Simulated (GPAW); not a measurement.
Wanted: an ASE script for a GPAW 26.7.0 run.

| Property | Result |
| --- | --- |
| Task | single point |
| Functional | PBE |
| Potentials or basis | GPAW PAW data sets (gpaw-data 1.2.1) |
| Cutoff | 600 eV |
| Basis | pw |
| k mesh | 7 × 7 × 5 |
| Occupations | fermi-dirac, width 0.05 eV |
| Spin | no spin polarisation |
| Maxiter | 150 |

TePd:

```
CELL_PARAMETERS angstrom
4.15210 0.00000 0.00000
-2.07605 3.59582 0.00000
0.00000 0.00000 5.67190
ATOMIC_POSITIONS crystal
Te 0.66667 0.33333 0.75000
Te 0.33333 0.66667 0.25000
Pd 0.00000 0.00000 0.50000
Pd 0.00000 0.00000 0.00000
```

One way to write it, as run:

run.py

```python
from ase import Atoms
from ase.dft.bandgap import bandgap
from ase.io import write
from ase.units import Bohr, GPa
from gpaw import GPAW, PW
from gpaw.elf import elf_from_dft_calculation

atoms = Atoms(['Te', 'Te', 'Pd', 'Pd'],
              cell=[[4.1521, 0.0, 0.0],
                    [-2.07605, 3.5958240791, 0.0],
                    [0.0, 0.0, 5.6719]],
              scaled_positions=[[0.6666666667, 0.3333333333, 0.75],
                                [0.3333333333, 0.6666666667, 0.25],
                                [0.0, 0.0, 0.5],
                                [0.0, 0.0, 0.0]],
              pbc=True)

calc = GPAW(mode=PW(600),
            xc='PBE',
            kpts={'size': (7, 7, 5), 'gamma': True},
            occupations={'name': 'fermi-dirac', 'width': 0.05},
            nbands=39,
            convergence={'density': 1e-05, 'energy': 1e-05},
            maxiter=150,
            txt='gpaw.txt')
atoms.calc = calc
energy = atoms.get_potential_energy()
forces = atoms.get_forces()
stress = atoms.get_stress()
calc.write('gs.gpw')
write('result.traj', atoms)
print(f'Energy: {energy:.6f} eV')
print('Forces (eV/A):')
print(forces.round(4))
print('Stress (GPa):', (stress / GPa).round(3))
print('Fermi level:', round(calc.get_fermi_level(), 4), 'eV')
print(f'Gap: {bandgap(calc)[0]:.4f} eV, direct: {bandgap(calc, direct=True)[0]:.4f} eV')

# fields on the real-space grid
write('density.cube', atoms, data=calc.get_pseudo_density() * Bohr**3)
write('potential.cube', atoms, data=calc.get_electrostatic_potential())
write('elf.cube', atoms, data=elf_from_dft_calculation(calc).data)
```

Potentials or basis: GPAW PAW data sets (gpaw-data 1.2.1), pw.

Launch:

```bash
$ OMP_NUM_THREADS=1 python run.py
```

It gave:

| Property | Result |
| --- | --- |
| Pressure | 4.2 GPa |
| Band gap on the k mesh | none (metal or under the smearing width) |

It took 54 s on 1 thread of Intel(R) Xeon(R) Platinum 8488C (Sapphire Rapids), on a shared host, peak memory 0.24 GiB.
